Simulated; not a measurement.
Crystal: CsFe2As2.

```xyz
5
Lattice="-1.8358 1.8358 8.0064 1.8358 -1.8358 8.0064 1.8358 1.8358 -8.0064" Properties=species:S:1:pos:R:3 pbc="T T T"
Cs    0.0000    0.0000    0.0000
As    0.0000    0.0000    5.5143
As    0.0000    0.0000   10.4986
Fe    1.8358    0.0000    4.0032
Fe    0.0000    1.8358    4.0032
```

The cell is a database's computed one.

Base run:

- Program: an electronic-structure code
- Functional: PBE
- Potentials or basis: built-in PAW
- Cutoff: 420 eV (not typed: the program's choice for these potentials)
- k mesh: 10 × 10 × 10
- Occupations: fermi-dirac, width 0.05 eV
- Spin: no spin polarisation

Its results: band gap on the k mesh none (metal or under the smearing width); pressure -1.3 GPa; largest force 1.096 eV/Å.

Task: The run is repeated on the same cell with these changes: spin from no spin polarisation to collinear spin, ferromagnetic start. What comes out?

Result: Band gap on the k mesh none (metal or under the smearing width); pressure -0.1 GPa; net moment 2.11 μB per cell; site moments Cs -0.01; As -0.08; Fe +1.20 μB; largest force 0.502 eV/Å.

Caveats: forces of over 1 eV/Å show positions far from the minimum, so gaps and moduli don't describe the material at rest (some runs).

Time and hardware: of two timed runs behind this (PBE single point; inputs of 5 atoms), the shorter needed 22 s of wall time and the longer 68 s, on 2 threads of Arm Neoverse V2. Launch command: `dft run input.yaml --threads 2 --pin off --max-ram 5632MiB --backend cpu --events-out ev --progress --plain --runs-dir out`. The hosts were shared, and the program was a development build.
